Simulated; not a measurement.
# Tl2O: one candidate structure

Aim: relax Tl2O from this start, structure listed in a database for this formula (R-3m, No. 166), and see where it ends.

Computed with an electronic-structure code (DFT PBE, scalar-relativistic, plane waves, PAW, unless a step's input says otherwise).

## (1) Starting point

It takes space group R-3m (No. 166, trigonal). The conventional cell has a = 3.541 Å, b = 3.541 Å, c = 39.375 Å, α = 90.00°, β = 90.00°, γ = 120.00°. Around Tl (site symmetry 3m) lie 3 O at 2.54 Å. O (site symmetry 3m) is surrounded by 6 Tl at 2.54 Å.

Coordinates:

```
Tl O
1.0
     1.77063    1.02228   13.12491
    -1.77063    1.02228   13.12491
     0.00000   -2.04455   13.12491
Tl O
4 2
Direct
  0.71138 0.71138 0.71138
  0.28862 0.28862 0.28862
  0.12151 0.12151 0.12151
  0.87849 0.87849 0.87849
  0.41649 0.41649 0.41649
  0.58351 0.58351 0.58351
```

## (2) Probe: one point at the start

input.yaml

```yaml
crystal:
  lattice:
    - [1.7706334664, 1.0222757084, 13.1249119044]
    - [-1.7706334664, 1.0222757084, 13.1249119044]
    - [0.0, -2.0445514169, 13.1249119044]
  atoms:
    - { symbol: Tl, position: [0.71138073, 0.71138073, 0.71138073] }
    - { symbol: Tl, position: [0.28861927, 0.28861927, 0.28861927] }
    - { symbol: Tl, position: [0.12151282, 0.12151282, 0.12151282] }
    - { symbol: Tl, position: [0.87848718, 0.87848718, 0.87848718] }
    - { symbol: O, position: [0.41649133, 0.41649133, 0.41649133] }
    - { symbol: O, position: [0.58350867, 0.58350867, 0.58350867] }
basis:
  ecutwfc: 420
kpoints:
  mp_grid: { grid: [6, 6, 6] }
hamiltonian:
  xc: pbe
scf:
  occupations: { method: gaussian, width: 0.1 }
  lower_state_search: "off"
output:
  forces: true
  stress: true
  eigenvalues: true
```

Started as:

```
> dft run input.yaml --threads 1 --pin off --max-ram 2560MiB --backend cpu --events-out ev --progress --plain --runs-dir out
```

Standard output, cut to the lines that bear on the results:

```text
[...]
SCF converged after 7 iterations
Free energy (F): -46909.885346 eV
[...]
E sigma→0 (E₀):  -46909.885346 eV
Entropy (-TS):   -0.000000 eV (-0.000 meV/atom)
Fermi energy:    7.986140 eV
[...]
--- Forces (eV/Å), atoms counted from 1 ---
  atom   1  Tl     0.00000000     0.00000000    -0.18942526
  atom   2  Tl    -0.00000000    -0.00000000     0.18942526
  atom   3  Tl     0.00000000    -0.00000000     0.17161397
  atom   4  Tl    -0.00000000     0.00000000    -0.17161397
  atom   5  O     -0.00000000    -0.00000000     0.01796389
  atom   6  O      0.00000000     0.00000000    -0.01796389
[...]
--- Stress (GPa, compression-positive) ---
        2.136299      -0.000000       0.000000
       -0.000000       2.136299       0.000000
        0.000000       0.000000       1.608777
  P = ⅓ Tr σ = 1.9605 GPa (19.605 kbar)
--- Band table (eV; the first three rows and the last of 32) ---
[...]
```

Run time: 7.1 s. Hardware: 1 thread of Arm Neoverse V2, shared host; peak memory 0.42 GiB.

The probe gives pressure 2.0 GPa, largest force 0.19 eV/Å, gap on this mesh 0.67 eV. The gap decides the next run's mesh: 12×12×12 points and a smearing of 0.02 eV.

## (3) The relaxation

Edit input.yaml of step 2 so:

```diff
@@ -15,3 +15,3 @@
 kpoints:
-  mp_grid: { grid: [6, 6, 6] }
+  mp_grid: { grid: [12, 12, 12] }
 hamiltonian:
@@ -19,4 +19,3 @@
 scf:
-  occupations: { method: gaussian, width: 0.1 }
-  lower_state_search: "off"
+  occupations: { method: gaussian, width: 0.02 }
 output:
@@ -25 +24,6 @@
   eigenvalues: true
+relax:
+  adjacent_minimum: "off"
+  f_tol: 0.01
+  max_steps: 80
+  cell: { stress_tol: 0.05 }
```

Started as:

```
> dft run input.yaml --threads 1 --pin off --max-ram 2560MiB --backend cpu --events-out ev --progress --plain --runs-dir out
```

Standard output:

```text
Warning: RAYON_NUM_THREADS=1 ignored (pool sized by the plan → 1); use --threads N
basis.fft_grid_basis auto: the FFT boxes are laid along the combinations [[1, 0, -1], [0, 1, -1], [0, 0, 1]] of the cell's own vectors, 3.541, 3.541 and 13.283 Å long. The dense box has 24×24×90 points. Along the cell's own vectors, as sized, it would have 90×90×90, 14.06 times as many. Of the 12 symmetry operations that the crystal satisfies within crystal.symmetry.tolerance (time reversal apart; of a slab, those that keep its plane) the dense box along the cell's own vectors carries 12, and the one as laid loses 8 of those. basis.fft_grid_basis: typed keeps the cell's own vectors: state it where this run's energies or levels are differenced outside the engine with another run's, or held beside a run that keeps those vectors.
Engine: dft, aarch64-unknown-linux-gnu
Pseudopotentials: kind: paw
Pseudopotential: Tl, paw, valence charge 13, recommended cutoff 420 eV (normal), Tl.paw
Pseudopotential: O, paw, valence charge 6, recommended cutoff 420 eV (normal), O.paw
Functional definition: PBE
  parameter kappa = 0.804
  parameter beta = 0.06672455060314922
  exchange = pbe_x(kappa = kappa, mu = beta*pi^2/3)
  correlation = pbe_c(beta = beta)
Crystal: 6 atoms, lattice volume = 142.542 Å³
Basis set: ecut = 420 eV, 2755 PW (Γ), FFT grids on a1−a3, a2−a3, a3, exchange–correlation on 48×48×180 points (8 copies of the dense FFT grid, shifted against one another)
Bands: 39, of which v1, the nominal top of the filled ones, is band 32 counted from 1 (31 counted from 0)
Symmetry: 12 space group operations
Space group: R-3m (ITA 166), of the structure as read, at distance tolerance 5.2e-5 Å
k-points: 189 of 1728
Non-local potential: Tl, projectors of the file, l = 0: 2, l = 1: 2, l = 2: 2, l = 3: 1
Non-local potential: O, projectors of the file, l = 0: 2, l = 1: 2, l = 2: 1
PAW form: soft (Blöchl's): semilocal exchange-correlation on the pseudo side does not see the compensation charge
PAW one-centre angular grid: Tl, 590 points (default); XC on 64 Gauss nodes
PAW one-centre angular grid: O, 110 points (default); XC on 64 Gauss nodes
Initial density: superposition of atomic densities (neutral atoms: chi_scale 0, normalization atom), corrected by the library's trained network
Initial wavefunctions: pseudopotential atomic-orbital guess
Functional: x = pbe(κ = 0.804, μ = 0.2195149727645171), c = pbe(β = 0.06672455060314922)
SCF iter   1: F=—  HF=-46909.880828 eV  |F-HF|=—  |Δ(HF+E_count)|=         —  Δρ=1.98e-3  dr2=5.28e-3  ethr=1.77e-3  ⟨swp⟩=6.2  Hψ=27584  notcnv=0  defer=1
preconditioner: auto → Resta (q_TF=auto, 2.387 Å⁻¹)  ε∞=4.9  [insulator: Δε(μ)=0.666 eV  Ē_g=12.541 eV  σ=0.020 eV  W_gap=1.00  n_scr=38 (ndim 8)  ℏωp=24.9 eV  f_vac=0.021  D(μ)=0.00/eV (n_scr^D=0)  ε∞_Penn≈4.9]
SCF iter   2: F=—  HF=-46909.884116 eV  |F-HF|=—  |Δ(HF+E_count)|=   3.29e-3  Δρ=1.44e-3  dr2=1.82e-3  ethr=8.26e-6  ⟨swp⟩=2.0  Hψ=15750  notcnv=0  defer=427
SCF iter   3: F=—  HF=-46909.884230 eV  |F-HF|=—  |Δ(HF+E_count)|=   1.14e-4  Δρ=6.06e-4  dr2=5.48e-4  ethr=2.84e-6  ⟨swp⟩=2.0  Hψ=13571  notcnv=0  defer=427
SCF iter   4: F=—  HF=-46909.884454 eV  |F-HF|=—  |Δ(HF+E_count)|=   2.25e-4  Δρ=2.81e-4  dr2=1.39e-4  ethr=8.56e-7  ⟨swp⟩=2.0  Hψ=8357  notcnv=0  defer=427
SCF iter   5: F=—  HF=-46909.884535 eV  |F-HF|=—  |Δ(HF+E_count)|=   8.04e-5  Δρ=7.04e-5  dr2=1.19e-5  ethr=2.17e-7  ⟨swp⟩=2.0  Hψ=8729  notcnv=0  defer=427
SCF iter   6: F=—  HF=-46909.884594 eV  |F-HF|=—  |Δ(HF+E_count)|=   5.94e-5  Δρ=1.95e-5  dr2=5.79e-7  ethr=1.86e-8  ⟨swp⟩=3.0  Hψ=12552  notcnv=0  defer=427
SCF iter   7: F=-46909.884594 eV  HF=-46909.884594 eV  |F-HF|=3.56e-8  |Δ(HF+E_count)|=   3.36e-7  Δρ=4.71e-6  dr2=4.26e-8  ethr=1.56e-10  ⟨swp⟩=8.2  Hψ=33974  notcnv=0
SCF 1 converged in 7 iterations: F = -46909.884594 eV  dr2 = 4.26e-8
relax step   1: F+E_penalty+E_count = -46909.88459447 eV  Δ(F+E_penalty+E_count) = +0.000e0 eV  max|allowed force component| = 1.816e-1 eV/Å  Δτ_max = 0.0000 Å  P = +1.993 GPa  Ω = 142.542 Å³  (7 SCF iters, dr2 threshold 1.00e-7 eV, accepted)
Crystal: 6 atoms, lattice volume = 153.850 Å³
Basis set: ecut = 420 eV, 2961 PW (Γ), FFT grids on a1−a3, a2−a3, a3, exchange–correlation on 48×48×180 points (8 copies of the dense FFT grid, shifted against one another)
Initial density: handed on by an earlier stage of this run
Initial wavefunctions: those handed on with the density
iter 1 solved again at ethr=3.87e-4 eV; its pass at ethr=3.10e-3 eV (dr2=2.47e-1 eV) is discarded
SCF iter   1: F=—  HF=-46909.941547 eV  |F-HF|=—  |Δ(HF+E_count)|=         —  Δρ=6.12e-3  dr2=2.50e-1  ethr=3.87e-4  ⟨swp⟩=1.5  Hψ=36593  notcnv=0
preconditioner: auto → Resta (q_TF=auto, 2.357 Å⁻¹)  ε∞=4.8  [insulator: Δε(μ)=0.719 eV  Ē_g=12.303 eV  σ=0.020 eV  W_gap=1.00  n_scr=44 (ndim 8)  ℏωp=23.9 eV  f_vac=0.026  D(μ)=0.00/eV (n_scr^D=0)  ε∞_Penn≈4.8]
SCF iter   2: F=—  HF=-46909.905903 eV  |F-HF|=—  |Δ(HF+E_count)|=   3.56e-2  Δρ=6.03e-3  dr2=4.67e-2  ethr=3.87e-4  ⟨swp⟩=2.1  Hψ=9696  notcnv=0
SCF iter   3: F=—  HF=-46909.898135 eV  |F-HF|=—  |Δ(HF+E_count)|=   7.77e-3  Δρ=1.59e-3  dr2=1.63e-2  ethr=7.30e-5  ⟨swp⟩=2.0  Hψ=14950  notcnv=0  defer=203
SCF iter   4: F=—  HF=-46909.895785 eV  |F-HF|=—  |Δ(HF+E_count)|=   2.35e-3  Δρ=6.55e-4  dr2=3.65e-3  ethr=2.55e-5  ⟨swp⟩=1.7  Hψ=7768  notcnv=0  defer=208
SCF iter   5: F=—  HF=-46909.895155 eV  |F-HF|=—  |Δ(HF+E_count)|=   6.30e-4  Δρ=1.95e-4  dr2=2.56e-4  ethr=5.71e-6  ⟨swp⟩=1.9  Hψ=7911  notcnv=0  defer=208
SCF iter   6: F=—  HF=-46909.895173 eV  |F-HF|=—  |Δ(HF+E_count)|=   1.73e-5  Δρ=4.31e-5  dr2=5.32e-6  ethr=4.00e-7  ⟨swp⟩=2.2  Hψ=9472  notcnv=0  defer=208
SCF iter   7: F=-46909.895176 eV  HF=-46909.895175 eV  |F-HF|=4.65e-7  |Δ(HF+E_count)|=   2.58e-6  Δρ=1.29e-5  dr2=3.22e-7  ethr=9.37e-10  ⟨swp⟩=6.0  Hψ=33418  notcnv=0
SCF 2 converged in 7 iterations: F = -46909.895176 eV  dr2 = 3.22e-7
relax step   2: F+E_penalty+E_count = -46909.89517580 eV  Δ(F+E_penalty+E_count) = -1.058e-2 eV  max|allowed force component| = 2.017e-1 eV/Å  Δτ_max = 0.0076 Å  P = -1.215 GPa  Ω = 153.850 Å³  energy of the carried Pulay correction = -1.353e-2 eV  (7 SCF iters, dr2 threshold 6.00e-7 eV, accepted)
Crystal: 6 atoms, lattice volume = 152.545 Å³
Basis set: ecut = 420 eV, 2913 PW (Γ), FFT grids on a1−a3, a2−a3, a3, exchange–correlation on 48×48×180 points (8 copies of the dense FFT grid, shifted against one another)
iter 1 solved again at ethr=1.50e-5 eV; its pass at ethr=3.10e-3 eV (dr2=9.61e-3 eV) is discarded
SCF iter   1: F=—  HF=-46909.909550 eV  |F-HF|=—  |Δ(HF+E_count)|=         —  Δρ=2.60e-3  dr2=9.82e-3  ethr=1.50e-5  ⟨swp⟩=2.2  Hψ=33603  notcnv=0
preconditioner: auto → Resta (q_TF=auto, 2.361 Å⁻¹)  ε∞=4.8  [insulator: Δε(μ)=0.592 eV  Ē_g=12.353 eV  σ=0.020 eV  W_gap=1.00  n_scr=44 (ndim 8)  ℏωp=24.1 eV  f_vac=0.030  D(μ)=0.00/eV (n_scr^D=0)  ε∞_Penn≈4.8]
SCF iter   2: F=—  HF=-46909.907537 eV  |F-HF|=—  |Δ(HF+E_count)|=   2.01e-3  Δρ=1.24e-3  dr2=2.45e-3  ethr=1.50e-5  ⟨swp⟩=3.0  Hψ=14676  notcnv=0
SCF iter   3: F=—  HF=-46909.907149 eV  |F-HF|=—  |Δ(HF+E_count)|=   3.87e-4  Δρ=9.19e-4  dr2=1.12e-3  ethr=3.83e-6  ⟨swp⟩=2.0  Hψ=9262  notcnv=0
SCF iter   4: F=—  HF=-46909.906960 eV  |F-HF|=—  |Δ(HF+E_count)|=   1.89e-4  Δρ=2.00e-4  dr2=1.03e-4  ethr=1.75e-6  ⟨swp⟩=2.0  Hψ=10683  notcnv=0
SCF iter   5: F=—  HF=-46909.906982 eV  |F-HF|=—  |Δ(HF+E_count)|=   2.16e-5  Δρ=4.50e-5  dr2=3.98e-6  ethr=1.61e-7  ⟨swp⟩=2.7  Hψ=12761  notcnv=0
SCF iter   6: F=-46909.906985 eV  HF=-46909.906985 eV  |F-HF|=2.71e-8  |Δ(HF+E_count)|=   2.51e-6  Δρ=1.42e-5  dr2=5.47e-7  ethr=9.37e-10  ⟨swp⟩=5.9  Hψ=31662  notcnv=0
SCF 3 converged in 6 iterations: F = -46909.906985 eV  dr2 = 5.47e-7
relax step   3: F+E_penalty+E_count = -46909.90698458 eV  Δ(F+E_penalty+E_count) = -1.181e-2 eV  max|allowed force component| = 1.244e-1 eV/Å  Δτ_max = 0.0466 Å  P = +0.084 GPa  Ω = 152.545 Å³  energy of the carried Pulay correction = -1.202e-2 eV  (6 SCF iters, dr2 threshold 6.00e-7 eV, accepted)
[... 12 lines left out ...]
relax step   4: F+E_penalty+E_count = -46909.91785372 eV  Δ(F+E_penalty+E_count) = -1.087e-2 eV  max|allowed force component| = 1.060e-2 eV/Å  Δτ_max = 0.0375 Å  P = +0.065 GPa  Ω = 149.432 Å³  energy of the carried Pulay correction = -8.366e-3 eV  (7 SCF iters, dr2 threshold 6.00e-7 eV, accepted)
[... 13 lines left out ...]
relax step   5: F+E_penalty+E_count = -46909.91729280 eV  Δ(F+E_penalty+E_count) = +5.609e-4 eV  max|allowed force component| = 4.116e-3 eV/Å  Δτ_max = 0.0191 Å  P = -0.006 GPa  Ω = 150.053 Å³  energy of the carried Pulay correction = -9.100e-3 eV  (8 SCF iters, dr2 threshold 1.90e-8 eV, accepted)
[... 13 lines left out ...]
relax step   6: F+E_penalty+E_count = -46909.91721143 eV  Δ(F+E_penalty+E_count) = +8.137e-5 eV  max|allowed force component| = 1.976e-3 eV/Å  Δτ_max = 0.0110 Å  P = -0.010 GPa  Ω = 150.149 Å³  energy of the carried Pulay correction = -9.214e-3 eV  (9 SCF iters, accepted)
[... 12 lines left out ...]
relax step   7: F+E_penalty+E_count = -46909.92928578 eV  Δ(F+E_penalty+E_count) = -1.207e-2 eV  max|allowed force component| = 3.200e-3 eV/Å  Δτ_max = 0.0000 Å  P = +0.109 GPa  Ω = 150.149 Å³  stress off target by 1.15e-1 GPa  SCF on the basis re-selected at this cell (its energy is not comparable with the rows above)  (7 SCF iters)
[... 13 lines left out ...]
relax step   8: F+E_penalty+E_count = -46909.92845506 eV  Δ(F+E_penalty+E_count) = +8.307e-4 eV  max|allowed force component| = 1.151e-3 eV/Å  Δτ_max = 0.0076 Å  P = -0.003 GPa  Ω = 151.047 Å³  energy of the carried Pulay correction = -1.109e-3 eV  (7 SCF iters, dr2 threshold 3.32e-8 eV, accepted)
iter 1 solved again at ethr=8.25e-8 eV; its pass at ethr=3.10e-3 eV (dr2=5.28e-5 eV) is discarded
SCF iter   1: F=—  HF=-46909.929500 eV  |F-HF|=—  |Δ(HF+E_count)|=         —  Δρ=4.74e-5  dr2=2.62e-7  ethr=8.25e-8  ⟨swp⟩=3.0  Hψ=48905  notcnv=0
preconditioner: auto → Resta (q_TF=auto, 2.364 Å⁻¹)  ε∞=4.8  [insulator: Δε(μ)=0.612 eV  Ē_g=12.341 eV  σ=0.020 eV  W_gap=1.00  n_scr=38 (ndim 8)  ℏωp=24.2 eV  f_vac=0.026  D(μ)=0.00/eV (n_scr^D=0)  ε∞_Penn≈4.8]
SCF iter   2: F=—  HF=-46909.929550 eV  |F-HF|=—  |Δ(HF+E_count)|=   5.06e-5  Δρ=2.38e-5  dr2=1.43e-7  ethr=4.09e-10  ⟨swp⟩=2.0  Hψ=13419  notcnv=0
SCF iter   3: F=—  HF=-46909.929560 eV  |F-HF|=—  |Δ(HF+E_count)|=   9.95e-6  Δρ=1.23e-5  dr2=3.90e-8  ethr=2.23e-10  ⟨swp⟩=2.0  Hψ=9090  notcnv=0
SCF iter   4: F=—  HF=-46909.929563 eV  |F-HF|=—  |Δ(HF+E_count)|=   2.87e-6  Δρ=8.85e-7  dr2=3.81e-10  ethr=6.10e-11  ⟨swp⟩=2.0  Hψ=13419  notcnv=0
SCF iter   5: F=—  HF=-46909.929563 eV  |F-HF|=—  |Δ(HF+E_count)|=   5.71e-9  Δρ=1.79e-7  dr2=6.68e-11  ethr=1.00e-12  ⟨swp⟩=4.1  Hψ=26073  notcnv=0
SCF iter   6: F=-46909.929563 eV  HF=-46909.929563 eV  |F-HF|=2.18e-11  |Δ(HF+E_count)|=  2.11e-10  Δρ=4.78e-8  dr2=7.66e-12  ethr=1.00e-12  ⟨swp⟩=4.0  Hψ=21833  notcnv=0
SCF 9 converged in 6 iterations: F = -46909.929563 eV  dr2 = 7.66e-12
relax step   9: F+E_penalty+E_count = -46909.92956292 eV  Δ(F+E_penalty+E_count) = -1.108e-3 eV  max|allowed force component| = 1.149e-3 eV/Å  Δτ_max = 0.0000 Å  P = +0.001 GPa  Ω = 151.047 Å³  stress off target by 2.63e-2 GPa  SCF on the basis re-selected at this cell (its energy is not comparable with the rows above)  (6 SCF iters)
basis re-selected at this cell: Δ(F+E_penalty+E_count) = -1.108e-3 eV, ΔP = +0.004 GPa vs the last step (what re-selecting the basis moved, of the pressure what is left beyond the Pulay correction that the steps carried, after the strain that the cell walked since its last selection, with what the two solves' SCF thresholds leave and, on support functions, any second-order correction that the steps lacked; it is no measure of the basis error at this ecutwfc). This SCF's stress stands 2.63e-2 GPa from its target on what of the cell is left free (relax.cell.stress_tol is 5.00e-2 GPa) and its largest allowed force component is 1.15e-3 eV/Å (relax.f_tol is 1.00e-2 eV/Å): within both
SCF converged after 6 iterations
Free energy (F): -46909.929563 eV
Harris-Foulkes:  -46909.929563 eV  (|F-HF|=2.18e-11)
Internal energy: -46909.929563 eV  (E = F + TS)
E sigma→0 (E₀):  -46909.929563 eV
Fermi energy:    7.328051 eV
--- Per-component energies (eV) ---
  E_band       = -80.256076
  E_kinetic    = 1677.825831
  E_local      = -5129.718847  (includes V_loc(G=0)·N_el)
  E_nonlocal   = 1367.000236
  E_hartree    = 1958.569973
  E_xc         = -1069.867863
  E_vxc        = -755.192486  (∫ρ·V_xc dr)
  E_paw        = -40969.297330  (= ΣΔE_a)
  E_vpaw       = -1157.315513  (= ΣTr[D̂ρ^β])
  E_aug_tail   = 0.004812  (compensation charges beyond the density's cutoff)
  E_ewald      = -4744.446375
  E_smearing   = -0.000000  (= −TS)
  E_closure    = -0.000000  (closes the sum)
  Σ components = -46909.929563   (vs F -46909.929563, Δ=0.00e0)
--- Forces (eV/Å), atoms counted from 1 ---
  atom   1  Tl    -0.00000000    -0.00000000     0.00053273
  atom   2  Tl     0.00000000     0.00000000    -0.00053273
  atom   3  Tl     0.00000000    -0.00000000     0.00096546
  atom   4  Tl    -0.00000000     0.00000000    -0.00096546
  atom   5  O      0.00000000     0.00000000    -0.00114900
  atom   6  O      0.00000000    -0.00000000     0.00114900
  max |Σ_I F_I| component: 2.89e-19 eV/Å
--- Stress (GPa, compression-positive) ---
       -0.011161      -0.000000       0.000000
       -0.000000      -0.011161      -0.000000
        0.000000      -0.000000       0.026324
  P = ⅓ Tr σ = 0.0013 GPa (0.013 kbar)
--- Band table (eV; the first three rows and the last of 189) ---
  k-point 0: bands = ["-9.5871", "-9.5848", "-3.4003", "-3.3974", "-3.3599", "-3.3599", "-3.3576", "-3.3576", "-3.3189", "-3.3063", "-3.2965", "-3.2965", "-3.2951", "-3.2951", "-3.1146", "-3.1146", "-3.0949", "-3.0949", "-3.0508", "-3.0508", "-3.0311", "-3.0311", "0.3176", "0.8822", "1.1303", "1.8177", "5.8043", "5.8043", "5.8069", "5.8069", "5.8513", "7.0221", "7.6340", "10.5234", "11.5661", "15.3665", "15.3665", "15.6943", "15.6943"]
  k-point 1: bands = ["-9.5723", "-9.5703", "-3.3858", "-3.3830", "-3.3545", "-3.3517", "-3.3396", "-3.3366", "-3.3136", "-3.3059", "-3.2964", "-3.2876", "-3.2782", "-3.2759", "-3.1323", "-3.1235", "-3.1118", "-3.1067", "-3.0442", "-3.0436", "-3.0300", "-3.0274", "0.4142", "0.9360", "1.2170", "1.8177", "5.5907", "5.7681", "5.7734", "5.7768", "5.9069", "7.0165", "7.9812", "10.7014", "11.4884", "14.2995", "15.0007", "15.1990", "15.6582"]
  k-point 2: bands = ["-9.5320", "-9.5305", "-3.3872", "-3.3785", "-3.3418", "-3.3336", "-3.3141", "-3.3052", "-3.2871", "-3.2816", "-3.2529", "-3.2398", "-3.2309", "-3.2242", "-3.1653", "-3.1370", "-3.1348", "-3.1252", "-3.0392", "-3.0350", "-3.0262", "-3.0215", "0.7077", "1.0870", "1.4703", "1.8158", "5.2451", "5.6886", "5.6929", "5.7052", "6.0428", "6.9797", "8.7018", "11.0436", "11.2954", "12.8050", "13.6024", "13.9404", "14.5429"]
  k-point 188: bands = ["-9.5860", "-9.5859", "-3.3989", "-3.3988", "-3.3621", "-3.3621", "-3.3553", "-3.3553", "-3.3129", "-3.3125", "-3.2994", "-3.2994", "-3.2921", "-3.2921", "-3.1084", "-3.1084", "-3.1044", "-3.1044", "-3.0415", "-3.0415", "-3.0373", "-3.0373", "0.4958", "0.5139", "1.5632", "1.5688", "5.8046", "5.8046", "5.8067", "5.8067", "6.2361", "6.2388", "8.9162", "8.9264", "13.6005", "13.6332", "15.5067", "15.5067", "15.5102"]
--- Relaxed structure (7 steps of the walk, 7 accepted, 2 SCFs on fresh bases) ---
  F+E_penalty+E_count = -46909.92956292 eV   max|allowed force component| = 1.149e-3 eV/Å   (the final SCF, on the basis selected at the relaxed cell)
  cell:  # Å, volume = 151.0465 Å³
    - [1.8126217787182533, 1.0465176718651117, 13.271062087441239]
    - [-1.8126217787182533, 1.0465176718651117, 13.271062087441239]
    - [-4.548136941257446e-32, -2.093035343780777, 13.271062087437253]
  atoms:
    - { symbol: Tl, position: [0.7120262172661963, 0.7120262172661963, 0.7120262172661964] }
    - { symbol: Tl, position: [0.28797378273380386, 0.28797378273380386, 0.28797378273380386] }
    - { symbol: Tl, position: [0.12114376974291646, 0.12114376974291646, 0.12114376974291648] }
    - { symbol: Tl, position: [0.8788562302570838, 0.8788562302570838, 0.8788562302570839] }
    - { symbol: O, position: [0.4166715920817555, 0.4166715920817555, 0.4166715920817555] }
    - { symbol: O, position: [0.5833284079182445, 0.5833284079182445, 0.5833284079182445] }
```

It took 7.4 min on 1 thread of Arm Neoverse V2, shared host; peak memory 0.94 GiB.

Relaxation path:

| step | E - E(step 1) (eV/cell) | largest force component (eV/Å) | pressure (GPa) | volume (Å³) |
| --- | --- | --- | --- | --- |
| 1 | 0.0000 | 0.1816 | 1.99 | 142.54 |
| 2 | -0.0106 | 0.2017 | -1.22 | 153.85 |
| 3 | -0.0224 | 0.1244 | 0.08 | 152.54 |
| 4 | -0.0333 | 0.0106 | 0.07 | 149.43 |
| 5 | -0.0327 | 0.0041 | -0.01 | 150.05 |
| 6 | -0.0326 | 0.0020 | -0.01 | 150.15 |
| 7 | -0.0447 | 0.0032 | 0.11 | 150.15 |
| 8 | -0.0439 | 0.0012 | 0.00 | 151.05 |
| 9 | -0.0450 | 0.0011 | 0.00 | 151.05 |

Step 1 is the start. Steps 7, 9 each repeat the geometry before them on a plane-wave basis chosen anew, so the energy can jump there without any move.

Lengths and angles in the start's conventional setting:

|  | before | after | change |
| --- | --- | --- | --- |
| a (Å) | 3.541 | 3.625 | +2.4 % |
| b (Å) | 3.541 | 3.625 | +2.4 % |
| c (Å) | 39.375 | 39.813 | +1.1 % |
| volume (Å³/atom) | 23.76 | 25.17 | +6.0 % |
| shortest distance (Å) | 2.542 | 2.578 | +1.4 % |
| space group (0.01 Å) | R-3m | R-3m | same |

Forces and stress were held to the start's 12 operations: a distortion of lower symmetry was not tested.

[end of part 1 of 2]
